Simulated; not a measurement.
## B on a Zn site in ZnS

All numbers are calculated (PBEsol, collinear spin where a state has unpaired electrons to hold, no spin-orbit coupling; PAW set soft_2, 420 eV, k-mesh 2×2×2 shifted by half a step), not measured.

The relaxed host crystal (Kohn–Sham gap 2.09 eV over the whole zone):

```cif
data_structure
_symmetry_space_group_name_H-M 'P 1'
_symmetry_Int_Tables_number 1
_cell_length_a 3.7874
_cell_length_b 3.7874
_cell_length_c 3.7874
_cell_angle_alpha 60.000
_cell_angle_beta 60.000
_cell_angle_gamma 60.000
_cell_volume 38.41
loop_
_atom_site_label
_atom_site_type_symbol
_atom_site_fract_x
_atom_site_fract_y
_atom_site_fract_z
_atom_site_occupancy
Zn1 Zn 0.00000 0.00000 0.00000 1
S1 S 0.25000 0.25000 0.25000 1
```

Supercell of 32 atoms, rows of the matrix [[1,1,-3],[1,1,1],[1,-3,1]] times the cell vectors; B on a Zn site at (0.000, 0.000, 0.000) in fractions of the cell above. Atoms are relaxed at the host's cell; charged cells sit in a uniform background.

The defect was relaxed in the charges +1, 0. Distances from the B atom (Å), by shell of the perfect crystal:

| shell | perfect crystal | state A | state B |
| --- | --- | --- | --- |
| 4 S | 2.32 | 2.01 | 1.99 |

| state | moment of the cell (μB) | moment on B (μB) | gap of the cell on the mesh (eV) | carriers |
| --- | --- | --- | --- | --- |
| A | 0.50 | 0.03 | 0.00 | in a band of the host or near its edge |
| B | 0.00 | 0.00 | 3.38 | none in the bands |

On this mesh the host's own supercell has a gap of 3.74 eV.

Question: Which state has which charge?

Answer: A has charge 0; B has charge +1.

At charge 0 a carrier lies in a band of the host or at its edge (levels aligned by the semicore states), so it isn't shown to be bound to the defect (semilocal functionals spread carriers too far and can miss a bound one), and no level is taken from that state.

No formation energy is given for the neutral state, since the neutral cell holds a carrier in a band.

No transition between neighbouring charges can be given. At the conduction band bottom the charges +1 and 0 tie once band filling is counted. Lowest charge for a Fermi level at the valence band top: +1, at mid gap: +1 (among the charges +1, 0). With the Fermi level at the valence band top the state +1 costs 0.98 eV, and 2.02 eV with the Fermi level at mid gap, which lies 1.04 eV above the valence band top; atoms are taken from and to the elements' standard states.

Caveats: semilocal functionals make gaps too small, which shifts levels too; small supercell, so energies and levels can be off by tenths of an eV; the atoms kept the symmetry of the start, so a distorted state could lie lower; the program doubts the potential alignment, as is usual in cells this small.

Time and hardware: 6 of the runs behind this needed 0.74 to 75 s of wall time each (median 5 s), on 8 threads of Arm Neoverse V1. Of these: PBEsol cell relaxation (2 atoms), 1.6 s; PBEsol single point (32 atoms), 4.9 s; PBEsol phonon run, 5 s; PBEsol relaxation (2 runs, 32 atoms), 23 to 75 s each. Launch command: `dft run input.yaml --threads 8 --pin off --max-ram 16384MiB --backend cpu --events-out ev --progress --plain --runs-dir out`. The times give a sense of scale, and aren't a controlled comparison. The machines were shared, so the times are rough. The program was a development build.
